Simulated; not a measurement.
Here is a calculation.

input.yaml

```yaml
crystal:
  lattice:
    - [3.0872933698, 0.0, 0.0]
    - [-1.5436466849, 2.6736744872, 0.0]
    - [0.0, 0.0, 12.91561085]
  atoms:
    - { symbol: Ge, position: [0.3333333333, 0.6666666667, 0.75] }
    - { symbol: Ge, position: [0.6666666667, 0.3333333333, 0.25] }
    - { symbol: Ti, position: [0.6666666667, 0.3333333333, 0.91065908] }
    - { symbol: Ti, position: [0.3333333333, 0.6666666667, 0.08934092] }
    - { symbol: Ti, position: [0.3333333333, 0.6666666667, 0.41065908] }
    - { symbol: Ti, position: [0.6666666667, 0.3333333333, 0.58934092] }
    - { symbol: C, position: [0.0, 0.0, 0.0] }
    - { symbol: C, position: [0.0, 0.0, 0.5] }
hamiltonian:
  xc: pbesol
  pseudopotentials: { kind: paw }
kpoints:
  mp_grid: { grid: [10, 10, 2] }
scf:
  occupations: { method: fermi_dirac, width: 0.05 }
output:
  forces: true
  stress: true
  eigenvalues: true
relax:
  f_tol: 0.01
  max_steps: 40
  cell: { stress_tol: 0.05, p_target: 30.0 }
```

Potentials or basis: built-in PAW.

Run with:

```sh
$ dft run input.yaml --threads 4 --pin off --max-ram 11264MiB --backend cpu --events-out ev --progress --plain --runs-dir out
```

What does it give for the relaxed cell?

a = 2.912 Å, b = 2.912 Å, c = 12.403 Å, α = 90.00°, β = 90.00°, γ = 120.00°.

Predict the relaxed volume.

11.39 Å³/atom.

Estimate the band gap on the k mesh.

none (metal or under the smearing width).

Step by step:
```csv
step,energy change (eV),largest force (eV/Å),volume (Å³)
1,0.0000,0.2724,106.61
2,0.8251,0.4585,92.41
3,1.0776,0.0710,90.87
4,1.0293,0.0082,91.13
5,1.0371,0.0085,91.13
6,1.0424,0.0001,91.10
7,1.0425,0.0002,91.10
```

Caveat: the plane-wave basis is chosen anew once the cell has moved, so the energies of steps on either side of that aren't comparable; the PAW data sets come from PBE, with cores solved anew for the run's functional, which leaves a small shift of forces and pressure.

The PBEsol cell relaxation behind this (8 atoms in its input) took 23 s of wall time on 4 threads of Arm Neoverse V1, with a peak memory of 0.57 GiB. The host was shared, and the program was a development build.
